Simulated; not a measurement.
## Generalised stacking fault in Al3Cu

All numbers below come from an electronic-structure code, DFT PBEsol, scalar-relativistic, plane waves, PAW. The runs took a 420 eV cutoff, a Γ-centred 12×12×4 mesh and Gaussian smearing (0.15 eV). No spin polarisation. Energies are free energies at this smearing, counted from the undisturbed cell; pressure is positive in compression.

The starting cell (relaxed at this level; it needn't be the usual structure):

```xyz
12
Lattice="0.0000 -3.8924 0.0000 0.0000 0.0000 -3.8924 11.6771 0.0000 0.0000" Properties=species:S:1:pos:R:3 pbc="T T T"
Al    2.9191   -1.9462   -1.9462
Al    6.8114   -1.9462   -1.9462
Al   10.7038   -1.9462   -1.9462
Al    0.9729    0.0000   -1.9462
Al    4.8652    0.0000   -1.9462
Al    8.7576    0.0000   -1.9462
Al    0.9729   -1.9462    0.0000
Al    4.8652   -1.9462    0.0000
Al    8.7576   -1.9462    0.0000
Cu   10.7038    0.0000    0.0000
Cu    2.9191    0.0000    0.0000
Cu    6.8114    0.0000    0.0000
```

The cut lies on the cell's a–b face, a (1 0 0) plane (indices in the standard cell, whose axes needn't be the Cartesian ones shown) of area 15.15 Å², between layers 1.95 Å apart. Vector c is tilted by f times 1·a − 1·b (length 5.505 Å) with the atoms' Cartesian places fixed: one unrelaxed fault a cell. The cell is metallic on the mesh throughout.

```
     f  γ (mJ/m²) shear traction, the slope of γ along the slip (GPa)
0.0000          0                                                  0.0
0.0833        185                                                  7.3
0.1667        583                                                  8.5
0.3333          ?                                                    ?
0.5000        -11                                                  0.1
```

By symmetry 0.6667 repeats 0.3333, 0.8333 repeats 0.1667 in energy; the slope of the energy along the path changes sign there.

(1) Give the withheld values.

Answers

(1) γ (mJ/m²) at f = 0.3333: 594; shear traction, the slope of γ along the slip (GPa) at f = 0.3333: -8.6.

Cost: 5 runs of about 10 core-minutes in all, on Arm Neoverse V2 (shared hosts).